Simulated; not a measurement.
# La3AlN (Pm-3m): relaxation of cell and atoms with r2SCAN

Aim: the relaxation of cell and atoms of La3AlN with r2SCAN.

All numbers are computed with an electronic-structure code; they aren't measurements. Logs are shortened: lines on timing, memory, paths and dates and some standing lists are left out, and cuts for length are marked.

## Step 1: The structure

It takes space group Pm-3m (No. 221, cubic). The conventional cell has a = 5.098 Å, b = 5.098 Å, c = 5.098 Å, α = 90.00°, β = 90.00°, γ = 90.00°. La (site symmetry 4/mmm) is surrounded by 2 N at 2.55 Å. Al (site symmetry m-3m) has 12 La at 3.60 Å as nearest neighbours. N (site symmetry m-3m) has 6 La at 2.55 Å as nearest neighbours.

The cell comes from a database or a generator and needn't be the stable form of this composition.

## Step 2: Relaxation of cell and atoms, r2SCAN

input.yaml

```yaml
crystal:
  lattice:
    - [5.0975180767, 0.0, 0.0]
    - [0.0, 5.0975180767, 0.0]
    - [0.0, 0.0, 5.0975180767]
  atoms:
    - { symbol: La, position: [0.5, 0.0, 0.5] }
    - { symbol: La, position: [0.0, 0.5, 0.5] }
    - { symbol: La, position: [0.5, 0.5, 0.0] }
    - { symbol: Al, position: [0.0, 0.0, 0.0] }
    - { symbol: "N", position: [0.5, 0.5, 0.5] }
hamiltonian:
  xc: r2scan
  pseudopotentials: { kind: paw }
kpoints:
  mp_grid: { grid: [5, 5, 5] }
scf:
  occupations: { method: fermi_dirac, width: 0.05 }
output:
  forces: true
  stress: true
  eigenvalues: true
relax:
  f_tol: 0.01
  max_steps: 40
  cell: { stress_tol: 0.05 }
```

Potentials or basis: built-in PAW.

On the command line:

```
$ dft run input.yaml --threads 2 --pin off --max-ram 5632MiB --backend cpu --events-out ev --progress --plain --runs-dir out
```

The log of the run:

```text
Warning: RAYON_NUM_THREADS=2 ignored (pool sized by the plan → 2); use --threads N
Engine: dft, x86_64-unknown-linux-gnu
Pseudopotentials: kind: paw
Pseudopotential: La, paw, valence charge 11, recommended cutoff 500 eV (meta_gga), La.paw
Pseudopotential: Al, paw, valence charge 3, recommended cutoff 500 eV (meta_gga), Al.paw
Pseudopotential: N, paw, valence charge 5, recommended cutoff 500 eV (meta_gga), N.paw
Functional definition: r2SCAN
  parameter k0 = 0.174
  parameter k1 = 0.065
  parameter a1 = 4.9479
  exchange = r2scan_x(k0 = k0, k1 = k1, a1 = a1)
  correlation = r2scan_c
Crystal: 5 atoms, lattice volume = 132.457 Å³
Basis set: ecut = 500 eV, 3407 PW (Γ), exchange–correlation on 160×160×160 points (64 copies of the dense FFT grid, shifted against one another)
Bands: 26, of which v1, the nominal top of the filled ones, is band 21 counted from 1 (20 counted from 0)
Symmetry: 48 space group operations
Space group: Pm-3m (ITA 221), of the structure as read, at distance tolerance 5.1e-5 Å
k-points: 10 of 125
Non-local potential: La, projectors of the file, l = 0: 3, l = 1: 2, l = 2: 2, l = 3: 3
Non-local potential: Al, projectors of the file, l = 0: 2, l = 1: 2, l = 2: 1
Non-local potential: N, projectors of the file, l = 0: 2, l = 1: 2, l = 2: 1
PAW form: soft (Blöchl's): semilocal exchange-correlation on the pseudo side does not see the compensation charge
PAW frozen core: La, regenerated for the run's functional (the file was generated under x = pbe(κ = 0.804, μ = 0.2195149727645171), c = pbe(β = 0.06672455060314922))
PAW frozen core: Al, regenerated for the run's functional (the file was generated under x = pbe(κ = 0.804, μ = 0.2195149727645171), c = pbe(β = 0.06672455060314922))
PAW frozen core: N, regenerated for the run's functional (the file was generated under x = pbe(κ = 0.804, μ = 0.2195149727645171), c = pbe(β = 0.06672455060314922))
PAW one-centre angular grid: La, 974 points (default); XC on 160 Gauss nodes
PAW one-centre angular grid: Al, 302 points (default); XC on 160 Gauss nodes
PAW one-centre angular grid: N, 302 points (default); XC on 160 Gauss nodes
Initial density: superposition of atomic densities (neutral atoms: chi_scale 0, normalization atom), corrected by the library's trained network
Initial wavefunctions: pseudopotential atomic-orbital guess
Functional: x = r2scan, c = r2scan; τ floored in thin density (d = 2e-4 eV/Å³)
SCF iter   1: F=—  HF=-19723.514085 eV  |F-HF|=—  |Δ(HF+E_count)|=         —  Δρ=1.05e-2  dr2=2.89e-1  dr2_τ=9.16e-2  ethr=1.77e-3  ⟨swp⟩=6.9  Hψ=1435  notcnv=0
preconditioner: auto → Resta (q_TF=auto, 2.244 Å⁻¹)  ε∞=3.6  [insulator: Δε(μ)=0.183 eV  Ē_g=11.835 eV  σ=0.050 eV  W_gap=0.72  n_scr=26 (ndim 8)  ℏωp=19.1 eV  f_vac=0.000  D(μ)=1.67/eV (n_scr^D=6)  ε∞_Penn≈3.6]
SCF iter   2: F=—  HF=-19723.683414 eV  |F-HF|=—  |Δ(HF+E_count)|=   1.69e-1  Δρ=4.63e-3  dr2=4.53e-2  dr2_τ=3.68e-3  ethr=7.06e-4  ⟨swp⟩=4.0  Hψ=630  notcnv=0
SCF iter   3: F=—  HF=-19723.679434 eV  |F-HF|=—  |Δ(HF+E_count)|=   3.98e-3  Δρ=1.88e-3  dr2=5.53e-3  dr2_τ=1.08e-3  ethr=1.11e-4  ⟨swp⟩=3.5  Hψ=554  notcnv=0
SCF iter   4: F=—  HF=-19723.680257 eV  |F-HF|=—  |Δ(HF+E_count)|=   8.23e-4  Δρ=9.19e-4  dr2=1.11e-3  dr2_τ=9.54e-5  ethr=1.35e-5  ⟨swp⟩=2.1  Hψ=351  notcnv=0
SCF iter   5: F=—  HF=-19723.680599 eV  |F-HF|=—  |Δ(HF+E_count)|=   3.42e-4  Δρ=3.35e-4  dr2=1.80e-4  dr2_τ=9.29e-6  ethr=2.72e-6  ⟨swp⟩=2.0  Hψ=389  notcnv=0
SCF iter   6: F=—  HF=-19723.680641 eV  |F-HF|=—  |Δ(HF+E_count)|=   4.25e-5  Δρ=6.42e-5  dr2=6.80e-6  dr2_τ=7.21e-8  ethr=4.39e-7  ⟨swp⟩=2.1  Hψ=362  notcnv=0
SCF iter   7: F=—  HF=-19723.680641 eV  |F-HF|=—  |Δ(HF+E_count)|=   8.73e-8  Δρ=6.78e-6  dr2=6.39e-8  dr2_τ=2.02e-9  ethr=2.44e-10  ⟨swp⟩=6.3  Hψ=1568  notcnv=0
SCF iter   8: F=-19723.680641 eV  HF=-19723.680641 eV  |F-HF|=5.02e-10  |Δ(HF+E_count)|=   5.87e-8  Δρ=1.66e-6  dr2=4.60e-9  dr2_τ=1.82e-10  ethr=1.56e-10  ⟨swp⟩=2.5  Hψ=964  notcnv=0
SCF 1 converged in 8 iterations: F = -19723.680641 eV  dr2 = 4.60e-9
relax step   1: F+E_penalty+E_count = -19723.68064119 eV  Δ(F+E_penalty+E_count) = +0.000e0 eV  max|allowed force component| = 1.395e-29 eV/Å  Δτ_max = 0.0000 Å  P = +0.196 GPa  Ω = 132.457 Å³  (8 SCF iters, dr2 threshold 1.00e-7 eV, accepted)
Crystal: 5 atoms, lattice volume = 133.288 Å³
Initial density: handed on by an earlier stage of this run
[... 20 lines left out ...]
SCF iter   7: F=—  HF=-19723.680801 eV  |F-HF|=—  |Δ(HF+E_count)|=  6.29e-10  Δρ=2.10e-7  dr2=7.91e-11  dr2_τ=3.45e-12  ethr=1.55e-12  ⟨swp⟩=2.0  Hψ=432  notcnv=0
SCF iter   8: F=-19723.680801 eV  HF=-19723.680801 eV  |F-HF|=3.64e-12  |Δ(HF+E_count)|=  2.55e-11  Δρ=4.82e-8  dr2=4.77e-12  dr2_τ=8.39e-14  ethr=1.00e-12  ⟨swp⟩=4.5  Hψ=941  notcnv=0
SCF 3 converged in 8 iterations: F = -19723.680801 eV  dr2 = 4.77e-12
relax step   3: F+E_penalty+E_count = -19723.68080148 eV  Δ(F+E_penalty+E_count) = -1.603e-4 eV  max|allowed force component| = 6.837e-30 eV/Å  Δτ_max = 0.0000 Å  P = -0.001 GPa  Ω = 132.829 Å³  energy of the carried Pulay correction = -6.524e-5 eV  (8 SCF iters, accepted)
Initial wavefunctions: pseudopotential atomic-orbital guess (no wavefunctions were taken with the density)
iter 1 solved again at ethr=5.97e-8 eV; its pass at ethr=3.10e-3 eV (dr2=2.45e-5 eV) is discarded
SCF iter   1: F=—  HF=-19723.680874 eV  |F-HF|=—  |Δ(HF+E_count)|=         —  Δρ=5.70e-6  dr2=2.94e-9  dr2_τ=7.15e-9  ethr=5.97e-8  ⟨swp⟩=3.8  Hψ=2209  notcnv=0
eigensolver tolerance schedule: the retry pair's looser diagonalisation over-reported the residual by 8329.48 of it (diagonalisation noise at 0.19 of the residual, at the tolerance the schedule requests for it); recorded, not acted on — ethr = c·dr2/N_el stays at c = 1.0e-1
preconditioner: auto → Resta (q_TF=auto, 2.243 Å⁻¹)  ε∞=3.6  [insulator: Δε(μ)=0.156 eV  Ē_g=11.805 eV  σ=0.050 eV  W_gap=0.65  n_scr=26 (ndim 8)  ℏωp=19.0 eV  f_vac=0.000  D(μ)=2.03/eV (n_scr^D=6)  ε∞_Penn≈3.6]
SCF iter   2: F=—  HF=-19723.680874 eV  |F-HF|=—  |Δ(HF+E_count)|=   3.40e-7  Δρ=3.03e-6  dr2=1.82e-9  dr2_τ=2.36e-9  ethr=7.17e-12  ⟨swp⟩=3.4  Hψ=669  notcnv=0
SCF iter   3: F=—  HF=-19723.680874 eV  |F-HF|=—  |Δ(HF+E_count)|=   6.35e-8  Δρ=1.45e-6  dr2=4.56e-10  dr2_τ=6.19e-10  ethr=4.44e-12  ⟨swp⟩=3.0  Hψ=484  notcnv=0
SCF iter   4: F=—  HF=-19723.680874 eV  |F-HF|=—  |Δ(HF+E_count)|=   1.67e-8  Δρ=3.22e-7  dr2=1.41e-10  dr2_τ=1.72e-11  ethr=1.11e-12  ⟨swp⟩=2.0  Hψ=470  notcnv=0
SCF iter   5: F=-19723.680874 eV  HF=-19723.680874 eV  |F-HF|=3.64e-12  |Δ(HF+E_count)|=  1.35e-10  Δρ=3.81e-8  dr2=9.38e-13  dr2_τ=1.91e-13  ethr=1.00e-12  ⟨swp⟩=4.4  Hψ=1118  notcnv=0
SCF 4 converged in 5 iterations: F = -19723.680874 eV  dr2 = 9.38e-13
relax step   4: F+E_penalty+E_count = -19723.68087375 eV  Δ(F+E_penalty+E_count) = -7.227e-5 eV  max|allowed force component| = 9.164e-30 eV/Å  Δτ_max = 0.0000 Å  P = -0.001 GPa  Ω = 132.829 Å³  stress off target by 9.22e-4 GPa  SCF on the basis re-selected at this cell (its energy is not comparable with the rows above)  (5 SCF iters)
basis re-selected at this cell: Δ(F+E_penalty+E_count) = -7.227e-5 eV, ΔP = -0.000 GPa vs the last step (what re-selecting the basis moved, of the pressure what is left beyond the Pulay correction that the steps carried, after the strain that the cell walked since its last selection, with what the two solves' SCF thresholds leave and, on support functions, any second-order correction that the steps lacked; it is no measure of the basis error at this ecutwfc). This SCF's stress stands 9.22e-4 GPa from its target on what of the cell is left free (relax.cell.stress_tol is 5.00e-2 GPa) and its largest allowed force component is 9.16e-30 eV/Å (relax.f_tol is 1.00e-2 eV/Å): within both
SCF converged after 5 iterations
Free energy (F): -19723.680874 eV
Harris-Foulkes:  -19723.680874 eV  (|F-HF|=3.64e-12)
Internal energy: -19723.663853 eV  (E = F + TS)
E sigma→0 (E₀):  -19723.672363 eV
Entropy (-TS):   -0.017021 eV (-3.404 meV/atom)
Fermi energy:    10.600911 eV
--- Per-component energies (eV) ---
  E_band       = -138.342372
  E_kinetic    = 728.430841
  E_local      = -1481.738030  (includes V_loc(G=0)·N_el)
  E_nonlocal   = 336.651501
  E_hartree    = 527.175770
  E_xc         = -492.335219
  E_vxc        = -595.674153  (∫ρ·V_xc dr)
  E_paw        = -16914.347383  (= ΣΔE_a)
  E_vpaw       = -210.660548  (= ΣTr[D̂ρ^β])
  E_aug_tail   = 0.000014  (compensation charges beyond the density's cutoff)
  E_vtau       = 30.296468  (kinetic-family band-sum trace: ∫τ·v_τ [+ j·A + Jᵃ·Aᵃ] dr)
  E_ewald      = -2427.617211
  E_core_change = 0.115865  (= ΣΔE_core)
  E_smearing   = -0.017021  (= −TS)
  E_closure    = 0.000000  (closes the sum)
  Σ components = -19723.680874   (vs F -19723.680874, Δ=0.00e0)
--- Forces (eV/Å), atoms counted from 1 ---
  atom   1  La    -0.00000000    -0.00000000     0.00000000
  atom   2  La     0.00000000     0.00000000    -0.00000000
  atom   3  La    -0.00000000    -0.00000000     0.00000000
  atom   4  Al    -0.00000000     0.00000000    -0.00000000
  atom   5  N      0.00000000     0.00000000     0.00000000
  max |Σ_I F_I| component: 5.23e-30 eV/Å
--- Stress (GPa, compression-positive) ---
       -0.000922      -0.000000       0.000000
       -0.000000      -0.000922       0.000000
        0.000000       0.000000      -0.000922
  P = ⅓ Tr σ = -0.0009 GPa (-0.009 kbar)
--- Band table (eV; the first three rows and the last of 10) ---
  k-point 0: bands = ["-23.3395", "-23.0002", "-23.0002", "-7.2528", "-7.2528", "-7.2528", "-6.3477", "-6.3477", "-6.3477", "-5.9458", "-5.9458", "-5.9458", "-4.1025", "5.0567", "8.9071", "8.9071", "8.9071", "9.6248", "9.6248", "9.7884", "9.7884", "9.7884", "11.4242", "11.4242", "11.4242", "12.5260"]
  k-point 1: bands = ["-23.3115", "-23.0285", "-22.9997", "-7.2702", "-7.1886", "-7.1886", "-6.3789", "-6.3789", "-6.3640", "-6.2658", "-5.9953", "-5.9953", "-3.5828", "5.3505", "8.1161", "8.7739", "8.7739", "9.2583", "9.9131", "9.9545", "9.9545", "10.0160", "11.3696", "11.4375", "11.4375", "12.2655"]
  k-point 2: bands = ["-23.2465", "-23.0939", "-22.9990", "-7.2897", "-7.0543", "-7.0543", "-6.6293", "-6.4709", "-6.4709", "-6.3902", "-6.0640", "-6.0640", "-2.8629", "6.0003", "7.0002", "8.3298", "8.6679", "8.6679", "9.8821", "9.8821", "10.1811", "10.9135", "11.7881", "11.9441", "12.0871", "12.0871"]
  k-point 9: bands = ["-23.1309", "-23.0980", "-23.0980", "-8.6642", "-7.0287", "-7.0106", "-7.0106", "-6.0427", "-6.0427", "-5.9717", "-5.9167", "-5.9167", "-1.5369", "5.7616", "6.4046", "6.4285", "6.4285", "9.7636", "10.3984", "10.3984", "11.6861", "11.6861", "11.8810", "12.0391", "12.0391", "12.4563"]
--- Relaxed structure (3 steps of the walk, 2 accepted, 1 SCFs on fresh bases) ---
  F+E_penalty+E_count = -19723.68087375 eV   max|allowed force component| = 9.164e-30 eV/Å   (the final SCF, on the basis selected at the relaxed cell)
  cell:  # Å, volume = 132.8289 Å³
    - [5.102278347042866, -6.419766481290787e-35, -3.2098832406453934e-35]
    - [3.2098832406453934e-35, 5.102278347042866, -4.012354050806742e-36]
    - [-3.2098832406453934e-35, -4.012354050806742e-36, 5.102278347042866]
  atoms:
    - { symbol: La, position: [0.5, -2.519890921064641e-47, 0.5] }
    - { symbol: La, position: [-6.528829176459959e-47, 0.5, 0.5] }
    - { symbol: La, position: [0.5, 0.5, -3.7798906721301354e-47] }
    - { symbol: Al, position: [-2.714619571131725e-46, 1.489031832266347e-47, 1.3744909220920127e-47] }
    - { symbol: N, position: [0.5, 0.5, 0.5] }
```

Wall time 18 s (2 threads of Intel Xeon Platinum 8259CL at 2.50GHz (Skylake/Cascade Lake), shared host); peak memory 0.78 GiB.

Results:

* Free energy: -19723.6809 eV
* Relaxed volume: 26.57 Å³/atom
* Relaxed cell: a = 5.102 Å, b = 5.102 Å, c = 5.102 Å, α = 90.00°, β = 90.00°, γ = 90.00°
* Space group after relaxing (to 0.05 Å): Pm-3m (No. 221)
* Energy gained by relaxing: 0.0 meV/atom
* Ionic steps: 3
* Pressure after relaxing: 0.0 GPa
* Band gap on the k mesh: none (metal or under the smearing width)

Step by step:
| step | energy change (eV) | largest force (eV/Å) | volume (Å³) |
| --- | --- | --- | --- |
| 1 | 0.0000 | 0.0000 | 132.46 |
| 2 | -0.0002 | 0.0000 | 132.83 |
| 3 | -0.0002 | 0.0000 | 132.83 |

Final structure:
```cif
data_structure
_symmetry_space_group_name_H-M 'P 1'
_symmetry_Int_Tables_number 1
_cell_length_a 5.1023
_cell_length_b 5.1023
_cell_length_c 5.1023
_cell_angle_alpha 90.000
_cell_angle_beta 90.000
_cell_angle_gamma 90.000
_cell_volume 132.83
loop_
_atom_site_label
_atom_site_type_symbol
_atom_site_fract_x
_atom_site_fract_y
_atom_site_fract_z
_atom_site_occupancy
La1 La 0.50000 0.00000 0.50000 1
La2 La 0.00000 0.50000 0.50000 1
La3 La 0.50000 0.50000 0.00000 1
Al1 Al 0.00000 0.00000 0.00000 1
N1 N 0.50000 0.50000 0.50000 1
```

Caveat: the magnetic or orbital state may not be the lowest; the plane-wave basis is chosen anew once the cell has moved, so the energies of steps on either side of that aren't comparable; the PAW data sets come from PBE, with cores solved anew for the run's functional, which leaves a small shift of forces and pressure.
